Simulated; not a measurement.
## Straining YAu2

The calculation used an electronic-structure code, DFT PBE, scalar-relativistic, plane waves, PAW. (420 eV cutoff, 10×10×4 k-mesh, Gaussian smearing of 0.10 eV, no spin polarisation)

Reference structure (relaxed):

```yaml
crystal:
  lattice:
    - [3.74951, 0.00000, 0.00000]
    - [0.00000, 3.74951, 0.00000]
    - [0.00000, 0.00000, 9.07542]
  atoms:
    - { symbol: Y, position: [0.00000, 0.00000, 0.00000] }
    - { symbol: Y, position: [0.50000, 0.50000, 0.50000] }
    - { symbol: Au, position: [0.50000, 0.50000, 0.16504] }
    - { symbol: Au, position: [0.00000, 0.00000, 0.33496] }
    - { symbol: Au, position: [0.00000, 0.00000, 0.66504] }
    - { symbol: Au, position: [0.50000, 0.50000, 0.83496] }
```

Deformation: uniaxial strain along c, with the lengths of a and b and the atoms relaxed and the angles held, all within the symmetry that the strain leaves. Energies are extrapolated to zero smearing. On this cell's mesh the reference holds a stress of up to 0.16 GPa.

Spin–orbit coupling is left out, which can shift energies with elements as heavy as these.

| strain (%) | ΔE (meV/atom) | a (Å) | b (Å) | c (Å) |
| --- | --- | --- | --- | --- |
| -4.5 | 23.3 | 3.810 | 3.810 | 8.667 |
| -3.0 | 9.4 | 3.790 | 3.790 | 8.803 |
| -1.5 | 2.0 | 3.770 | 3.770 | 8.939 |
| +0.0 | 0.0 | 3.750 | 3.750 | 9.075 |
| +1.5 | 2.6 | 3.732 | 3.732 | 9.212 |
| +3.0 | 8.7 | 3.712 | 3.712 | 9.348 |
| +4.5 | 17.3 | 3.692 | 3.692 | 9.484 |

What stiffness (1/V) d²E/dε² at zero strain does a cubic fit over all points give?

A cubic fit gives (1/V) d²E/dε² = 151 GPa at zero strain (Young's modulus along this axis, angles held).

How does the free axis a answer a small strain?

Between the innermost points its strain is -0.34 times the applied one.

Wall times with 6 atoms in the input, where recorded: PBE single point, 9.3 s; PBE cell relaxation (6 runs), 42 to 53 s each. They ran on one thread (processor not recorded). The times give a sense of scale, and aren't a controlled comparison. The program was a development build.
